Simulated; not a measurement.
# MoS2: the effect of functional

The system is MoS2.

```
CELL_PARAMETERS angstrom
3.22746 0.00000 0.00000
-1.61373 2.79507 0.00000
0.00000 0.00000 6.31247
ATOMIC_POSITIONS crystal
Mo 0.00000 0.00000 0.50000
S 0.66667 0.33333 0.74468
S 0.33333 0.66667 0.25532
```

Measurements of this composition are mostly on another form, of space group No. 194.

Alike in all runs:

| Property | Result |
| --- | --- |
| Program | unnamed code |
| Task | band structure |
| Potentials or basis | all-electron LAPW, scalar-relativistic |
| Cutoff | 238 eV (chosen from the basis error) |
| Basis error allowed | 0.002 eV/atom |
| k mesh | 9 × 9 × 4 |
| Occupations | fermi-dirac, width 0.05 eV |
| Spin | no spin polarisation |

```csv
functional,pressure (GPa),largest force (eV/Å)
PBEsol,-3.4,0.02
LDA,-5.9,0.15
r2SCAN,?,?
```

**Question.** What does the run with functional r2SCAN give?

**Answer.** Pressure 0.0 GPa; largest force 0.08 eV/Å.

Caveats: this functional lacks dispersion, which binds the layers, so the pressure and a relaxed spacing across them are unreliable (some runs).

Wall times with 3 atoms in the input: LDA band structure, 3.5 s; PBEsol band structure, 3.6 s; r2SCAN band structure, 4.5 s. They ran on 2 threads of AMD EPYC 9R45 (Zen 5). Each time covers all that its run computed. The hosts were shared with other jobs. The program was a development build.
